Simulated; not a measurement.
Clean, relaxed (100) surface of AlRu, space group Pm-3m (No. 221) (top face towards +c; atoms held fixed, by place in the list: 1, 2, 3):

```
CELL_PARAMETERS angstrom
2.97641 0.00000 0.00000
0.00000 2.97641 0.00000
0.00000 0.00000 24.44102
ATOMIC_POSITIONS crystal
Ru 0.50000 0.50000 0.34778
Al 0.00000 0.00000 0.40867
Ru 0.50000 0.50000 0.46956
Al 0.00000 0.00000 0.52963
Ru 0.50000 0.50000 0.59230
Al 0.00000 0.00000 0.64368
```

These are results of an electronic-structure code, DFT PBEsol, scalar-relativistic, plane waves, PAW, not measurements. Settings: cutoff 420 eV, Γ-centred mesh 10×10×1 on the computed 6-atom cell, Gaussian smearing of 0.10 eV; no spin polarisation. The cell repeats along c with a dipole correction in the vacuum.

OH is adsorbed on the top face, one adsorbate per 8.9 Å², and relaxed from 3 starting sites (fractions of a and b). The adsorption energy is E(slab + adsorbate) − E(slab) − E(free adsorbate, spin-polarised where open-shell). Heights count from the highest slab atom after relaxation. Δφ is the top face's. Δp counts per cell along +c. Bonded neighbours lie within 1.25 times the sum of covalent radii (1.35 for H) and, on that scale, within 12 % of the closest. With the adsorbate the cell is lengthened along c to keep the vacuum.

| start | ends at | E_ads (eV) | height (Å) | shortest contact | Δφ (eV) | Δp (e·Å) | whole? |
| --- | --- | --- | --- | --- | --- | --- | --- |
| top (Al) at (0.00, 0.00) | (0.99, 0.50), 2 bonded neighbours (Al) | -4.55 | 1.31 | O–Al 1.98 Å | +0.12 | -0.006 | yes |
| bridge (Al-Al) at (0.00, 0.50) | (0.99, 0.50), 2 bonded neighbours (Al) | -4.55 | 1.31 | O–Al 1.98 Å | +0.12 | -0.006 | yes |
| hollow (over Ru) at (0.50, 0.50) | (0.50, 0.99), 2 bonded neighbours (Al) | -4.55 | 1.31 | O–Al 1.98 Å | +0.12 | -0.006 | yes |

Among the sites tried, the lowest end comes from the bridge (Al-Al) at (0.00, 0.50) start; the top (Al) at (0.00, 0.00) and the hollow (over Ru) at (0.50, 0.50) starts ended within 0.02 eV of it, though not always at the same place; other sites may lie lower.

Each end is the local minimum or symmetric point that its start leads to. The slab is only 7.4 Å thick, so the energies aren't converged with thickness.

Spin polarisation was left out, and a magnetic state may lie lower.

Wall times, where recorded: PBEsol cell relaxation (2 atoms), 27 s on one thread; PBEsol relaxation (5 runs, 2 to 8 atoms), 85 s to 7.8 min each on 1 to 2 threads. They ran on Arm Neoverse V2 or Intel Xeon at 2.5 GHz (Skylake/Cascade Lake), where recorded. Launch command of the longest: `dft run input.yaml --threads 2 --pin off --max-ram 5120MiB --backend cpu --events-out ev --progress --plain --runs-dir out`. This isn't a like-for-like benchmark. Some hosts were shared, and the program was a development build.
